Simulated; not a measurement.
## Straining Sn2Ir

Theory: DFT r2SCAN, scalar-relativistic, plane waves, PAW. Run with 500 eV cutoff, 8×8×6 k-mesh, Gaussian smearing of 0.10 eV, no spin polarisation.

Starting point, cell and atoms relaxed:

```xyz
6
Lattice="3.1824 3.1824 0.0000 -3.1824 3.1824 0.0000 0.0000 0.0000 6.3649" Properties=species:S:1:pos:R:3 pbc="T T T"
Sn   -1.5912    1.5912    4.7736
Sn    1.5912    1.5912    4.7736
Sn    1.5912    1.5912    1.5912
Sn   -1.5912    1.5912    1.5912
Ir    0.0000    0.0000    0.0000
Ir    0.0000    3.1824    3.1824
```

Deformation: c alone is stretched, the rest of the cell is held and the atoms relax, all within the symmetry that the strain leaves. Energies are extrapolated to zero smearing.

Spin–orbit coupling is left out, which can shift energies with elements as heavy as these.

Task: Give the structure at +4.5 %.

Result:
```xyz
6
Lattice="3.1824 3.1824 0.0000 -3.1824 3.1824 0.0000 0.0000 0.0000 6.6513" Properties=species:S:1:pos:R:3 pbc="T T T"
Sn   -1.5912    1.5912    4.9885
Sn    1.5912    1.5912    4.9885
Sn    1.5912    1.5912    1.6628
Sn   -1.5912    1.5912    1.6628
Ir    0.0000    0.0000    0.0000
Ir    0.0000    3.1824    3.3256
```
Space group I4/mmm (139), 21.8 meV/atom over the relaxed crystal.

Time and hardware: 7 of the runs behind this (r2SCAN single point; inputs of 6 atoms) needed 51 to 55 s of wall time each (median 53 s), on one thread of Arm Neoverse V1. Launch command: `dft run input.yaml --threads 1 --pin off --max-ram 2560MiB --backend cpu --events-out ev --progress --plain --runs-dir out`. The hosts were shared, so the times are rough. The program was a development build.
